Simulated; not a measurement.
**Calculated ¹⁷O NMR of the central transition for SiO₂**

Cell: a computed structure from the Materials Project (it need not be an observed phase), ions relaxed with PBE at fixed cell.

Space group P3_221 (No. 154); a = 4.9166, c = 5.4316 Å, γ = 120.00°.

```csv
site,Wyckoff,site symmetry,x,y,z
Si,3a,.2.,0.0000,0.4666,0.3333
O,6c,1,0.1372,0.7268,0.5528
```

One atom of each set is listed.

Computed with an electronic-structure code: DFT, PBE, plane waves and PAW, scalar-relativistic, 420 eV cutoff, Γ-centred 6×6×5 k-points, Fermi–Dirac smearing 0.01 eV.

¹⁷O has I = 5/2 and Q = -25.58 mb (Pyykkö 2018); at 16.4 T its Larmor frequency is ν₀ = 94.7 MHz. Only the quadrupole interaction is simulated: positions count from each site's isotropic chemical shift, and J coupling is left out, as are shift anisotropy and dipolar coupling, which fast spinning averages.

(1) Give C_Q, η, the quadrupolar product P_Q = |C_Q|(1 + η²/3)^½, the second-order isotropic shift and the breadth of the pattern (fast magic-angle spinning) for each O site.

Answers

(1) 

```
site                      first shell  C_Q (MHz)     η  P_Q (MHz)  δ_QIS (ppm)  breadth (kHz)
   O  2 Si at 1.62–1.63 Å, angle 141°      -5.81  0.24       5.87        -23.0           4.96
```

δ_QIS = −(ν_Q²/30ν₀²)[I(I+1) − 3/4](1 + η²/3) × 10⁶ ppm with ν_Q = 3|C_Q|/[2I(2I−1)]; it falls as 1/B₀² in ppm, and the breadth as 1/B₀ in kHz.

At O V_zz runs parallel to the line that joins its two neighbours (within 1°).

The relaxation (5 steps) took 46 s of wall time (46 s of CPU time) and 0.39 GiB at its peak, on 1 thread of Arm Neoverse V1 (aarch64; 28 cores open to the job, memory cap 3.0 GiB, no GPU), a shared host with a load of 0.9 a core.
